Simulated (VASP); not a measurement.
LaGaO3:

```xyz
5
Lattice="3.9135 0.0000 0.0000 0.0000 3.9135 0.0000 0.0000 0.0000 3.9135" Properties=species:S:1:pos:R:3 pbc="T T T"
La    1.9567    1.9567    1.9567
Ga    0.0000    0.0000    0.0000
O     1.9567    0.0000    0.0000
O     0.0000    0.0000    1.9567
O     0.0000    1.9567    0.0000
```

The cell comes from a database or a generator and needn't be the stable form of this composition.

- Program: VASP 6.6.1
- Task: single point
- Functional: PBE
- Potentials or basis: VASP PAW PBE potentials, release 64 (La, Ga_d, O)
- Cutoff: 520 eV
- k mesh: 7 × 7 × 7
- Occupations: fermi-dirac, width 0.05 eV
- Spin: no spin polarisation

On this cell: pressure 0.4 GPa; largest force zero by symmetry; band gap on the k mesh 3.42 eV, indirect (least direct gap 3.62 eV).

The same run follows on a disturbed copy (atoms moved at random, drawn with an rms of 0.05 Å):

```xyz
5
Lattice="3.9135 0.0000 0.0000 0.0000 3.9135 0.0000 0.0000 0.0000 3.9135" Properties=species:S:1:pos:R:3 pbc="T T T"
La    1.9821    1.9761    1.9691
Ga    0.0069    0.0239    0.0102
O     1.9165    0.0167    0.0021
O    -0.0197   -0.0244    1.9330
O     0.0041    1.9594   -0.0054
```

Problem. What does the disturbed cell give?

Solution. The energy moves by +5.9 meV/atom; pressure 0.7 GPa; largest force 0.854 eV/Å; band gap on the k mesh 3.42 eV, indirect (least direct gap 3.62 eV).

Forces in eV/Å, atoms in the order of the input:
```
La  -0.046  0.054 -0.010
Ga  -0.453 -0.246 -0.357
O    0.845 -0.031 -0.114
O   -0.154  0.034  0.582
O   -0.192  0.190 -0.102
```

Stress tensor (GPa, compression positive):
```
 0.95 -0.01 -0.04
-0.01  0.61 -0.03
-0.04 -0.03  0.62
```

Caveats: spin-orbit coupling is left out, which moves the levels of the heavy elements; an odd mesh through Γ misses points on the zone boundary, where band edges often lie.

Time and hardware: of two timed runs behind this (PBE single point; inputs of 5 atoms), the shorter needed 39 s of wall time and the longer 4.8 min, on one MPI rank of Intel Xeon Platinum 8488C (Sapphire Rapids). Launch command: `mpirun -np 1 vasp_std > vasp.out`. The hosts were shared with other jobs, which can slow a run.
